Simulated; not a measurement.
# Ta2Se (P4/nmm): further runs

The runs below take Ta2Se through band structure, with PBEsol+U.

Everything below comes from runs of the program. Logs are shortened: lines on timing, memory, paths and dates and some standing lists are left out, and cuts for length are marked.

## (1) The crystal as given

It takes space group P4/nmm (No. 129, tetragonal). Conventional cell: a = 3.375 Å, b = 3.375 Å, c = 9.832 Å, α = 90.00°, β = 90.00°, γ = 90.00°. Ta (site symmetry 4mm) has 9 Ta at 2.83 to 3.17 Å and 1 Se at 2.84 Å as nearest neighbours. Around Ta (site symmetry 4mm) lie 4 Se at 2.67 Å and 4 Ta at 2.90 Å. Around Se (site symmetry 4mm) lie 5 Ta at 2.67 to 2.84 Å.

## (2) Band structure, PBEsol+U

input.yaml reads:

```yaml
crystal:
  lattice:
    - [3.375, 0.0, 0.0]
    - [0.0, 3.375, 0.0]
    - [0.0, 0.0, 9.832]
  atoms:
    - { symbol: Ta, position: [0.0, 0.5, 0.9224] }
    - { symbol: Ta, position: [0.5, 0.0, 0.0776] }
    - { symbol: Ta, position: [0.0, 0.5, 0.2447] }
    - { symbol: Ta, position: [0.5, 0.0, 0.7553] }
    - { symbol: Se, position: [0.0, 0.5, 0.6335] }
    - { symbol: Se, position: [0.5, 0.0, 0.3665] }
hamiltonian:
  xc: pbesol
  pseudopotentials: { kind: paw }
  hubbard: { sites: [{ species: Ta, l: d, u_eff: 6.0 }] }
kpoints:
  mp_grid: { grid: [8, 8, 3] }
  band_path:
    path:
      - [[0.0, 0.0, 0.0], [0.0, 0.5, 0.0], [0.5, 0.5, 0.0], [0.0, 0.0, 0.0], [0.0, 0.0, 0.5], [0.0, 0.5, 0.5], [0.5, 0.5, 0.5], [0.0, 0.0, 0.5]]
      - [[0.0, 0.5, 0.0], [0.0, 0.5, 0.5]]
      - [[0.5, 0.5, 0.0], [0.5, 0.5, 0.5]]
    npoints: 14
scf:
  occupations: { method: fermi_dirac, width: 0.05 }
  n_extra_bands: 15
output:
  forces: true
  stress: true
  eigenvalues: true
  fatbands: false
  write_density: true
  write_potential: true
  elf: true
  volumetric_format: npy
```

Potentials or basis: built-in PAW.

Command:

```
$ dft run input.yaml --threads 2 --pin off --max-ram 5632MiB --backend cpu --events-out ev --progress --plain --runs-dir out
```

What it wrote:

```text
Warning: RAYON_NUM_THREADS=2 ignored (pool sized by the plan → 2); use --threads N
Ta: projections on atomic orbitals take those of the free atom [Kr 4d10 4f14] 5s2 5p6 5d3 6s2, of charge +0.00 (hamiltonian.pseudopotentials.projection_atoms); the dataset's partial waves leave at most 6.0e-5 of an orbital's norm unspanned inside its sphere
Se: projections on atomic orbitals take those of the free atom [Ar] 3d10 4s2 4p4, of charge +0.00 (hamiltonian.pseudopotentials.projection_atoms); the dataset's partial waves leave at most 2.3e-6 of an orbital's norm unspanned inside its sphere
scf.n_extra_bands = 15 over 42 filled bands (N_el = 84.0): the run solves 57 bands
Engine: dft, x86_64-unknown-linux-gnu
Pseudopotentials: kind: paw
Pseudopotential: Ta, paw, valence charge 13, recommended cutoff 420 eV (normal), Ta.paw
Pseudopotential: Se, paw, valence charge 16, recommended cutoff 420 eV (normal), Se.paw
Functional definition: PBEsol
  exchange = pbesol_x
  correlation = pbesol_c
Crystal: 6 atoms, lattice volume = 111.993 Å³
Basis set: ecut = 420 eV, 2201 PW (Γ), exchange–correlation on 48×48×144 points (8 copies of the dense FFT grid, shifted against one another)
Bands: 57, of which v1, the nominal top of the filled ones, is band 42 counted from 1 (41 counted from 0)
Symmetry: 16 space group operations
Space group: P4/nmm (ITA 129), of the structure as read, at distance tolerance 4.8e-5 Å
k-points: 30 of 192
Non-local potential: Ta, projectors of the file, l = 0: 3, l = 1: 2, l = 2: 2, l = 3: 1
Non-local potential: Se, projectors of the file, l = 0: 2, l = 1: 2, l = 2: 3, l = 3: 1
PAW form: soft (Blöchl's): semilocal exchange-correlation on the pseudo side does not see the compensation charge
PAW frozen core: Ta, regenerated for the run's functional, and the local potential with it (the file was generated under x = pbe(κ = 0.804, μ = 0.2195149727645171), c = pbe(β = 0.06672455060314922))
PAW frozen core: Se, regenerated for the run's functional, and the local potential with it (the file was generated under x = pbe(κ = 0.804, μ = 0.2195149727645171), c = pbe(β = 0.06672455060314922))
PAW one-centre angular grid: Ta, 590 points (default); XC on 64 Gauss nodes
PAW one-centre angular grid: Se, 590 points (default); XC on 64 Gauss nodes
Initial density: superposition of atomic densities (chi_scale 0.1, normalization cell, long waves of neutral atoms (reshape's long-wave potential 2.68 eV rms, cloud 2.90 Å wide))
Initial wavefunctions: pseudopotential atomic-orbital guess
Functional: x = pbesol(κ = 0.804, μ = 0.12345679012345678), c = pbesol(β = 0.046)
SCF iter   1: F=—  HF=-50070.969907 eV  |F-HF|=—  |Δ(HF+E_count)|=         —  Δρ=1.43e-1  dr2=3.15e2  ethr=3.10e-3  ⟨swp⟩=6.3  Hψ=6802  notcnv=0  defer=24
preconditioner: auto → Kerker (q_TF=auto, 2.601 Å⁻¹)  [metal: Δε(μ)=0.062 eV  Ē_g=7.629 eV  σ=0.050 eV  W_gap=0.30  n_scr=28 (ndim 8)  ℏωp=19.8 eV  f_vac=0.000  D(μ)=3.83/eV (n_scr^D=26)]
SCF iter   2: F=—  HF=-50058.953673 eV  |F-HF|=—  |Δ(HF+E_count)|=    1.20e1  Δρ=7.55e-2  dr2=1.08e2  ethr=3.10e-3  ⟨swp⟩=4.0  Hψ=3874  notcnv=0  defer=103
SCF iter   3: F=—  HF=-50050.464563 eV  |F-HF|=—  |Δ(HF+E_count)|=    8.49e0  Δρ=3.43e-2  dr2=1.69e1  ethr=3.10e-3  ⟨swp⟩=3.6  Hψ=3705  notcnv=0  defer=164
SCF iter   4: F=—  HF=-50049.241870 eV  |F-HF|=—  |Δ(HF+E_count)|=    1.22e0  Δρ=2.39e-2  dr2=1.34e0  ethr=3.10e-3  ⟨swp⟩=3.8  Hψ=3665  notcnv=0  defer=168
SCF iter   5: F=—  HF=-50048.997841 eV  |F-HF|=—  |Δ(HF+E_count)|=   2.44e-1  Δρ=8.34e-3  dr2=1.17e-1  ethr=1.60e-3  ⟨swp⟩=2.9  Hψ=3467  notcnv=0  defer=165
SCF iter   6: F=—  HF=-50049.030795 eV  |F-HF|=—  |Δ(HF+E_count)|=   3.30e-2  Δρ=5.88e-3  dr2=1.83e-1  ethr=1.39e-4  ⟨swp⟩=2.9  Hψ=3075  notcnv=0  defer=165
SCF iter   7: F=—  HF=-50049.022490 eV  |F-HF|=—  |Δ(HF+E_count)|=   8.30e-3  Δρ=3.93e-3  dr2=7.46e-2  ethr=1.39e-4  ⟨swp⟩=3.5  Hψ=2535  notcnv=0  defer=165
SCF iter   8: F=—  HF=-50049.021507 eV  |F-HF|=—  |Δ(HF+E_count)|=   9.84e-4  Δρ=1.78e-3  dr2=1.37e-2  ethr=8.88e-5  ⟨swp⟩=1.7  Hψ=2013  notcnv=0  defer=165
SCF iter   9: F=—  HF=-50049.021205 eV  |F-HF|=—  |Δ(HF+E_count)|=   3.02e-4  Δρ=3.79e-4  dr2=2.30e-4  ethr=1.63e-5  ⟨swp⟩=2.0  Hψ=1746  notcnv=0  defer=165
SCF iter  10: F=—  HF=-50049.021463 eV  |F-HF|=—  |Δ(HF+E_count)|=   2.58e-4  Δρ=1.72e-4  dr2=1.73e-5  ethr=2.73e-7  ⟨swp⟩=2.1  Hψ=1989  notcnv=0  defer=165
SCF iter  11: F=—  HF=-50049.021551 eV  |F-HF|=—  |Δ(HF+E_count)|=   8.84e-5  Δρ=9.58e-5  dr2=3.04e-5  ethr=2.06e-8  ⟨swp⟩=2.8  Hψ=2832  notcnv=0  defer=165
SCF iter  12: F=—  HF=-50049.021564 eV  |F-HF|=—  |Δ(HF+E_count)|=   1.27e-5  Δρ=3.26e-5  dr2=2.54e-6  ethr=2.06e-8  ⟨swp⟩=3.4  Hψ=3101  notcnv=0  defer=165
SCF iter  13: F=—  HF=-50049.021564 eV  |F-HF|=—  |Δ(HF+E_count)|=   2.05e-7  Δρ=1.61e-5  dr2=5.57e-7  ethr=3.02e-9  ⟨swp⟩=2.0  Hψ=2680  notcnv=0  defer=165
SCF iter  14: F=—  HF=-50049.021564 eV  |F-HF|=—  |Δ(HF+E_count)|=   1.19e-7  Δρ=5.95e-6  dr2=1.93e-7  ethr=6.63e-10  ⟨swp⟩=2.0  Hψ=2698  notcnv=0  defer=165
SCF iter  15: F=-50049.021564 eV  HF=-50049.021564 eV  |F-HF|=7.87e-9  |Δ(HF+E_count)|=   2.06e-8  Δρ=1.84e-6  dr2=1.04e-8  ethr=1.19e-10  ⟨swp⟩=16.1  Hψ=12345  notcnv=0
SCF 1 converged in 15 iterations: F = -50049.021564 eV  dr2 = 1.04e-8
NSCF: frozen V_eff on 129 k-points
SCF converged after 15 iterations
Free energy (F): -50049.021564 eV
Harris-Foulkes:  -50049.021564 eV  (|F-HF|=7.87e-9)
Internal energy: -50049.001445 eV  (E = F + TS)
E sigma→0 (E₀):  -50049.011504 eV
Entropy (-TS):   -0.020120 eV (-3.353 meV/atom)
Fermi energy:    16.974109 eV
--- Per-component energies (eV) ---
  E_band       = -1081.299118
  E_kinetic    = 1707.069294
  E_local      = -6695.481785  (includes V_loc(G=0)·N_el)
  E_nonlocal   = -1116.390522
  E_hartree    = 3028.730462
  E_xc         = -1077.691481
  E_vxc        = -1015.477763  (∫ρ·V_xc dr)
  E_hubbard    = 27.274209  (on-site DFT+U / exact-exchange correction)
  E_vhub       = 6.234372  (the Hubbard potential's part of the band-sum identity)
  E_paw        = -36825.631582  (= ΣΔE_a)
  E_vpaw       = -24.714230  (= ΣTr[D̂ρ^β])
  E_aug_tail   = -0.000703  (compensation charges beyond the density's cutoff)
  E_ewald      = -9099.750821
  E_core_change = 2.871487  (= ΣΔE_core)
  E_smearing   = -0.020120  (= −TS)
  E_closure    = 0.000000  (closes the sum)
  Σ components = -50049.021564   (vs F -50049.021564, Δ=0.00e0)
--- Forces (eV/Å), atoms counted from 1 ---
  atom   1  Ta     0.00000000     0.00000000    -1.00939751
  atom   2  Ta     0.00000000     0.00000000     1.00939751
  atom   3  Ta     0.00000000     0.00000000     0.49603020
  atom   4  Ta     0.00000000     0.00000000    -0.49603020
  atom   5  Se     0.00000000     0.00000000     0.12601042
  atom   6  Se     0.00000000     0.00000000    -0.12601042
  max |Σ_I F_I| component: 0.00e0 eV/Å
--- Stress (GPa, compression-positive) ---
        3.435156       0.000000       0.000000
        0.000000       3.435156       0.000000
        0.000000       0.000000       4.529456
  P = ⅓ Tr σ = 3.7999 GPa (37.999 kbar)
--- Band table (eV; the first three rows and the last of 30) ---
  k-point 0: bands = ["-51.8051", "-51.8027", "-50.5928", "-50.4832", "-31.8487", "-31.8484", "-31.8435", "-31.8432", "-31.8430", "-31.8430", "-31.8421", "-31.8421", "-31.8417", "-31.8415", "-18.3815", "-18.3815", "-18.3710", "-18.3710", "-18.1860", "-18.1608", "-17.2969", "-17.2319", "-17.2319", "-16.9111", "-16.7589", "-16.7589", "1.2383", "1.8975", "8.9902", "11.5239", "11.5478", "13.6419", "13.6876", "13.6876", "13.9336", "14.2207", "14.2207", "14.3124", "16.5655", "16.8080", "16.8080", "17.0280", "17.0280", "17.2631", "18.3688", "18.6358", "18.9825", "19.1319", "19.1319", "19.8528", "19.9305", "20.0843", "20.7518", "21.4971", "22.0785", "22.0785", "22.2441"]
  k-point 1: bands = ["-51.8049", "-51.8036", "-50.5929", "-50.4832", "-31.8487", "-31.8484", "-31.8435", "-31.8432", "-31.8430", "-31.8430", "-31.8421", "-31.8421", "-31.8417", "-31.8415", "-18.3815", "-18.3815", "-18.3710", "-18.3710", "-18.1860", "-18.1605", "-17.2967", "-17.2319", "-17.2319", "-16.9112", "-16.7589", "-16.7589", "1.2493", "1.8780", "9.3263", "10.2645", "12.7763", "13.6523", "13.6948", "13.6948", "13.8294", "14.2115", "14.2115", "14.2907", "16.5985", "16.8064", "16.8064", "17.0105", "17.0105", "17.2640", "18.1704", "18.3653", "18.5196", "19.2243", "19.2243", "19.9359", "19.9968", "20.4419", "20.7520", "21.6693", "21.8861", "21.8861", "22.4646"]
  k-point 2: bands = ["-51.8049", "-51.8030", "-50.5901", "-50.4882", "-31.8489", "-31.8486", "-31.8432", "-31.8430", "-31.8429", "-31.8429", "-31.8422", "-31.8420", "-31.8415", "-31.8413", "-18.4076", "-18.4046", "-18.3739", "-18.3651", "-18.1928", "-18.1611", "-17.2984", "-17.2624", "-17.2159", "-16.8843", "-16.7781", "-16.7741", "1.3804", "2.0158", "9.2254", "11.3199", "11.6139", "12.9729", "13.1966", "13.6600", "13.9075", "14.1490", "14.4153", "14.8511", "16.3297", "16.4073", "16.5384", "16.6963", "17.1904", "17.5003", "17.8342", "18.4426", "19.0339", "19.0985", "19.7881", "20.2932", "20.5253", "20.7668", "21.0317", "21.1420", "21.6546", "21.7648", "22.4908"]
  k-point 29: bands = ["-51.7907", "-51.7907", "-50.5183", "-50.5183", "-31.8505", "-31.8505", "-31.8440", "-31.8440", "-31.8428", "-31.8428", "-31.8398", "-31.8398", "-31.8387", "-31.8387", "-18.5698", "-18.5698", "-18.5463", "-18.5463", "-18.1134", "-18.1134", "-17.4469", "-17.4469", "-17.0953", "-17.0953", "-16.7955", "-16.7955", "3.1830", "3.1830", "10.3801", "10.3801", "11.1370", "11.1370", "12.0577", "12.0577", "13.9812", "13.9812", "14.5901", "14.5901", "14.7152", "14.7152", "16.3223", "16.3223", "18.1360", "18.1360", "20.4321", "20.4321", "20.5970", "20.5970", "20.6330", "20.6330", "20.8901", "20.8901", "21.8925", "21.8925", "22.4518", "22.4518", "23.3083"]
Occupation matrices written to <dir>
```

Wall time 48 s (2 threads of Intel Xeon at 2.50GHz (Skylake/Cascade Lake), shared host); peak memory 1 GiB.

What came out:

| Item | Value |
| --- | --- |
| Free energy | -50049.0216 eV |
| Pressure | 3.8 GPa |
| Largest force | 1.009 eV/Å |
| Band gap on the k mesh | none (metal or under the smearing width) |

Forces on the atoms (eV/Å):
```
Ta   0.000  0.000 -1.009
Ta   0.000  0.000  1.009
Ta   0.000  0.000  0.496
Ta   0.000  0.000 -0.496
Se   0.000  0.000  0.126
Se   0.000  0.000 -0.126
```

Stress tensor (GPa, compression positive):
```
3.44 0.00 0.00
0.00 3.44 0.00
0.00 0.00 4.53
```

Levels at the corners of the path, in eV from the Fermi level:
```tsv
point	band 38	band 39	band 40	band 41	band 42	band 43	band 44	band 45	band 46	band 47
Γ	-2.66	-0.41	-0.17	-0.17	0.05	0.05	0.29	1.39	1.66	2.01
X	-1.50	-1.39	-1.39	-0.46	-0.46	0.44	0.44	1.01	1.01	2.91
M	-2.38	-2.26	-2.26	-0.68	-0.68	1.63	1.63	3.44	3.44	3.57
Γ	-2.66	-0.41	-0.17	-0.17	0.05	0.05	0.29	1.39	1.66	2.01
Z	-2.69	-0.36	-0.17	-0.17	0.03	0.03	0.29	1.12	1.36	1.39
R	-1.93	-1.55	-1.55	-0.41	-0.41	0.79	0.79	1.22	1.22	2.82
A	-2.38	-2.26	-2.26	-0.64	-0.64	1.03	1.03	3.46	3.46	3.56
Z	-2.69	-0.36	-0.17	-0.17	0.03	0.03	0.29	1.12	1.36	1.39
X	-1.50	-1.39	-1.39	-0.46	-0.46	0.44	0.44	1.01	1.01	2.91
R	-1.93	-1.55	-1.55	-0.41	-0.41	0.79	0.79	1.22	1.22	2.82
M	-2.38	-2.26	-2.26	-0.68	-0.68	1.63	1.63	3.44	3.44	3.57
A	-2.38	-2.26	-2.26	-0.64	-0.64	1.03	1.03	3.46	3.46	3.56
```

Eigenvalues of the final occupation matrices:
```csv
site,spin,trace,eigenvalues
site 1,1,2.04,0.25 0.27 0.45 0.54 0.54
site 2,1,2.04,0.25 0.27 0.45 0.54 0.54
site 3,1,1.98,0.28 0.30 0.36 0.52 0.52
site 4,1,1.98,0.28 0.30 0.36 0.52 0.52
```

Caveat: spin-orbit coupling is left out, which moves the levels of the heavy elements; U without spin polarisation on a metal has little footing; the PAW data sets come from PBE, with cores solved anew for the run's functional, which leaves a small shift of forces and pressure; forces of over 1 eV/Å show positions far from the minimum, so gaps and moduli don't describe the material at rest.

## (3) Band structure, PBEsol+U

Edit input.yaml of step 2 so:

```diff
@@ -15,3 +15,3 @@
   pseudopotentials: { kind: paw }
-  hubbard: { sites: [{ species: Ta, l: d, u_eff: 6.0 }] }
+  hubbard: { sites: [{ species: Ta, l: d, u_eff: 8.0 }] }
 kpoints:
@@ -32,5 +32 @@
   fatbands: false
-  write_density: true
-  write_potential: true
-  elf: true
-  volumetric_format: npy
```

Potentials or basis: built-in PAW.

Command:

```
$ dft run input.yaml --threads 2 --pin off --max-ram 5632MiB --backend cpu --events-out ev --progress --plain --runs-dir out
```

What it wrote:

```text
Warning: RAYON_NUM_THREADS=2 ignored (pool sized by the plan → 2); use --threads N
Ta: projections on atomic orbitals take those of the free atom [Kr 4d10 4f14] 5s2 5p6 5d3 6s2, of charge +0.00 (hamiltonian.pseudopotentials.projection_atoms); the dataset's partial waves leave at most 6.0e-5 of an orbital's norm unspanned inside its sphere
Se: projections on atomic orbitals take those of the free atom [Ar] 3d10 4s2 4p4, of charge +0.00 (hamiltonian.pseudopotentials.projection_atoms); the dataset's partial waves leave at most 2.3e-6 of an orbital's norm unspanned inside its sphere
[... 83 lines left out ...]
  k-point 2: bands = ["-51.6820", "-51.6786", "-50.4345", "-50.3325", "-31.7168", "-31.7165", "-31.7119", "-31.7117", "-31.6894", "-31.6893", "-31.6886", "-31.6885", "-31.6793", "-31.6792", "-18.3563", "-18.3539", "-18.3243", "-18.3174", "-17.9887", "-17.9606", "-17.1495", "-17.1133", "-17.1037", "-16.6950", "-16.6707", "-16.6606", "1.4495", "2.1049", "9.2689", "11.3772", "11.9079", "13.1898", "13.3452", "13.5230", "13.9724", "14.7128", "14.9700", "15.2505", "16.0783", "16.2027", "16.2908", "16.6226", "17.2362", "17.7705", "18.0549", "18.3172", "19.4502", "19.6090", "20.1633", "20.8966", "21.1064", "21.1101", "21.2527", "21.3933", "21.4304", "22.2656", "22.8634"]
  k-point 29: bands = ["-51.6668", "-51.6668", "-50.3555", "-50.3555", "-31.7184", "-31.7184", "-31.7077", "-31.7077", "-31.6905", "-31.6905", "-31.6893", "-31.6893", "-31.6776", "-31.6776", "-18.5218", "-18.5218", "-18.5049", "-18.5049", "-17.9099", "-17.9099", "-17.3613", "-17.3613", "-16.8944", "-16.8944", "-16.6950", "-16.6950", "3.3623", "3.3623", "10.2061", "10.2061", "10.9349", "10.9349", "12.3136", "12.3136", "14.0672", "14.0672", "14.2299", "14.2299", "14.2362", "14.2362", "15.8857", "15.8857", "18.4812", "18.4812", "20.4005", "20.4005", "21.2513", "21.2513", "21.5910", "21.5910", "21.7029", "21.7029", "22.7220", "22.7220", "23.1104", "23.1104", "23.4386"]
Occupation matrices written to <dir>
```

bands.tsv:

```text
[... 151 lines left out ...]
```

occupation_matrices:

```text
# The occupation matrices of the corrected shells as a run of the program 0.0.0 ended. An entry of
# hamiltonian.hubbard.sites starts from them by `starting_ns: <path of this file>`, where that key's refused
# combinations let it.
# Free energy -50040.351256 eV.
# projection_atom_Ta: [Kr 4d10 4f14] 5s2 5p6 5d3 6s2
# projection_atom_Se: [Ar] 3d10 4s2 4p4
[... 41 lines left out ...]
      - [2.168404344971009e-19, 0.0, 0.0, 0.25893578893824754, -1.0842021724855044e-19]
      - [0.0, 0.0, 0.0, -1.0842021724855044e-19, 0.26647581427756234]
  site3_d:
    matrix:
      - [0.15012793010999756, 0.0, 0.0, 1.5178830414797062e-18, 0.0]
      - [0.0, 0.629571071575038, 1.0842021724855044e-19, 0.0, 0.0]
      - [0.0, 1.0842021724855044e-19, 0.629571071575038, 0.0, 0.0]
      - [1.5178830414797062e-18, 0.0, 0.0, 0.2589357889382475, -1.0842021724855044e-19]
      - [0.0, 0.0, 0.0, -1.0842021724855044e-19, 0.26647581427756234]
```

It took 46 s on 2 threads of Intel Xeon at 2.50GHz (Skylake/Cascade Lake), shared host; peak memory 0.99 GiB.

What came out:

| Item | Value |
| --- | --- |
| Free energy | -50040.3513 eV |
| Pressure | 12.3 GPa |
| Largest force | 1.869 eV/Å |
| Band gap on the k mesh | none (metal or under the smearing width) |

Forces in eV/Å, atoms in the order of the input:
```
Ta   0.000  0.000 -1.869
Ta   0.000  0.000  1.869
Ta   0.000  0.000  1.349
Ta   0.000  0.000 -1.349
Se   0.000  0.000  0.372
Se   0.000  0.000 -0.372
```

Stress tensor (GPa, compression positive):
```
12.82  0.00  0.00
 0.00 12.82  0.00
 0.00  0.00 11.37
```

Levels at the corners of the path, in eV from the Fermi level:
```tsv
point	band 40	band 41	band 42	band 43	band 44	band 45
Γ	-0.57	-0.36	-0.36	0.57	0.65	1.69
X	-1.33	-0.12	-0.12	0.61	0.61	0.96
M	-2.70	-1.10	-1.10	2.02	2.02	3.84
Γ	-0.57	-0.36	-0.36	0.57	0.65	1.69
Z	-0.57	-0.41	-0.41	0.63	0.65	1.61
R	-1.84	-0.12	-0.12	0.79	0.79	1.34
A	-2.64	-1.03	-1.03	1.41	1.41	3.37
Z	-0.57	-0.41	-0.41	0.63	0.65	1.61
X	-1.33	-0.12	-0.12	0.61	0.61	0.96
R	-1.84	-0.12	-0.12	0.79	0.79	1.34
M	-2.70	-1.10	-1.10	2.02	2.02	3.84
A	-2.64	-1.03	-1.03	1.41	1.41	3.37
```

Eigenvalues of the final occupation matrices:
```csv
site,spin,trace,eigenvalues
site 1,1,2.04,0.21 0.21 0.45 0.59 0.59
site 2,1,2.04,0.21 0.21 0.45 0.59 0.59
site 3,1,1.93,0.15 0.26 0.27 0.63 0.63
site 4,1,1.93,0.15 0.26 0.27 0.63 0.63
```

Caveat: spin-orbit coupling is left out, which moves the levels of the heavy elements; U without spin polarisation on a metal has little footing; the PAW data sets come from PBE, with cores solved anew for the run's functional, which leaves a small shift of forces and pressure; forces of over 1 eV/Å show positions far from the minimum, so gaps and moduli don't describe the material at rest.
